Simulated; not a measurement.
Runs of the program on MnAu. It takes space group P4/mmm (No. 123, tetragonal). The conventional cell has a = 3.189 Å, b = 3.189 Å, c = 3.310 Å, α = 90.00°, β = 90.00°, γ = 90.00°. Au (site symmetry 4/mmm) has 8 Mn at 2.80 Å and 4 Au at 3.19 Å as nearest neighbours. Mn (site symmetry 4/mmm) is surrounded by 8 Au at 2.80 Å and 4 Mn at 3.19 Å. The cell comes from a database or a generator and needn't be the stable form of this composition.

```tsv
task	level	potentials or basis	U	cutoff (eV)	basis error allowed	gap on the mesh (eV)	pressure (GPa)	moment (μB)
band structure	PBEsol	all-electron LAPW, non-relativistic	-	248	0.001 eV/atom	-	6.1	3.99
band structure	PBEsol	all-electron LAPW, inner shells corrected to Dirac's equation	-	248	0.001 eV/atom	-	-7.8	4.11
band structure	PBEsol	all-electron LAPW, scalar-relativistic	-	248	0.001 eV/atom	-	-7.8	4.11
band structure	LDA	all-electron LAPW, scalar-relativistic	-	248	0.001 eV/atom	-	-13.2	4.02
density of states	PBEsol+U	all-electron LAPW, scalar-relativistic	Au d U = 8 eV, Mn d U = 8 eV	248	0.001 eV/atom	none	(a)	4.88
band structure	PBEsol	all-electron PAW datasets made for the crystal	-	260	-	-	-7.8	4.11
density of states	PBEsol+U	all-electron LAPW, scalar-relativistic	Au d U = 4 eV, Mn d U = 4 eV	248	0.001 eV/atom	none	4.1	4.68
density of states	PBEsol+U	all-electron LAPW, scalar-relativistic	Au d U = 6 eV, Mn d U = 6 eV	248	0.001 eV/atom	none	8.4	4.79
density of states	PBEsol+U	all-electron LAPW, scalar-relativistic	Au d U = 2 eV, Mn d U = 2 eV	248	0.001 eV/atom	none	-1.6	(b)
```

Alike in all rows: spin collinear, ferromagnetic start; cell as given; k mesh 8 × 8 × 8; smearing fermi-dirac 0.05 eV.

Question: Fill in the values left out.

Answer: (a) 12.1; (b) 4.44.

Caveats: the magnetic state may not be the lowest (some runs); U is the effective U less J, on atomic orbitals that reach past the spheres (some runs); the U is typed as a test and isn't derived for this compound (some runs); relativity is left out, which matters for the heavier elements (some runs).

A k mesh can miss the band edges, and the runs leave out spin-orbit coupling on Au.

A gap of «none» marks a metal or a gap under the smearing width.

Not every run made on this cell is shown here.

Timing: 9 timed runs behind this (inputs of 2 atoms) took 22 s to 2 min of wall time each (median 39 s), on 2 threads of Arm Neoverse V2 or Intel Xeon at 2.5 GHz (Skylake/Cascade Lake). Among them: PBEsol band structure (4 runs), 22 to 35 s each; LDA band structure, 2 min. Launch command: `dft run input.yaml --threads 2 --pin off --max-ram 6144MiB --backend cpu --events-out ev --progress --plain --runs-dir out`. Each time covers all that its run computed. The hosts were shared with other jobs. The program was a development build.
